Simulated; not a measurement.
**One structure type (Fm-3m), one member withheld**

The calculation used DFT, PBE, all-electron LAPW, scalar-relativistic.

All cells have space group Fm-3m and are held fixed (conventional cell and sites). Prototypes and MP cells are computed structures that needn't be known or stable phases of these compounds. Gaps are the smallest over the k mesh and a high-symmetry path; Bader charges come from PAW runs of the same cells. Open d or f shells run without spin or U come out metallic where the real compound may not be. Semilocal functionals give too small gaps and can close them; gaps under 0.4 eV may also close off the mesh.

Spin–orbit coupling is left out, though it moves levels of the heavy atoms by tenths of an eV or more.

IrO2: a = 4.95 Å, b = 4.95 Å, c = 4.95 Å; Ir 4a (0.000 0.000 0.000), O 8c (0.250 0.750 0.750); 12×12×12 mesh, smearing 0.05 eV, fluorite type, relaxed by us
HfO2: a = 5.12 Å, b = 5.12 Å, c = 5.12 Å; Hf 4a (0.000 0.000 0.000), O 8c (0.250 0.750 0.750); 8×8×8 mesh, smearing 0.01 eV, COD 9009016, reported
Rb2O: a = 6.74 Å, b = 6.74 Å, c = 6.74 Å; Rb 8c (0.250 0.750 0.750), O 4a (0.000 0.000 0.000); 6×6×6 mesh, smearing 0.01 eV, COD 9009067, reported
TiO2: a = 4.83 Å, b = 4.83 Å, c = 4.83 Å; Ti 4a (0.000 0.000 0.000), O 8c (0.250 0.750 0.750); 11×11×11 mesh, smearing 0.05 eV, fluorite type, relaxed by us
Li2O: a = 4.62 Å, b = 4.62 Å, c = 4.62 Å; Li 8c (0.250 0.750 0.750), O 4a (0.000 0.000 0.000); 11×11×11 mesh, smearing 0.01 eV, COD 1011372, reported
PaO2: a = 5.50 Å, b = 5.50 Å, c = 5.50 Å; Pa 4a (0.000 0.000 0.000), O 8c (0.250 0.750 0.750); 8×8×8 mesh, smearing 0.03 eV, COD 9009026, reported

| compound | P (GPa) | gap (eV) | Bader charges (e) |
| --- | --- | --- | --- |
| IrO2 | 0.1 | none | Ir +1.59, O -0.80 |
| HfO2 | -2.5 | 3.71 | Hf +2.69, O -1.34 |
| Rb2O | 1.5 | 1.50 | Rb +0.73, O -1.46 |
| Li2O | 0.3 | 4.99 | Li +0.85, O -1.71 |
| PaO2 | -5.2 | none | Pa +2.60, O -1.30 |

Task: Predict the row of TiO2 (its pressure aside) (no spin polarisation).

Result: Gap (eV): 1.12, Bader charges (e): Ti +2.27, O -1.14.

Run times: 12 timed runs behind this (inputs of 3 atoms) needed 7.9 to 41 s of wall time each (median 17 s), on one thread of Arm Neoverse V2 (where recorded). Some hosts were shared, so the times are rough. The program was a development build.
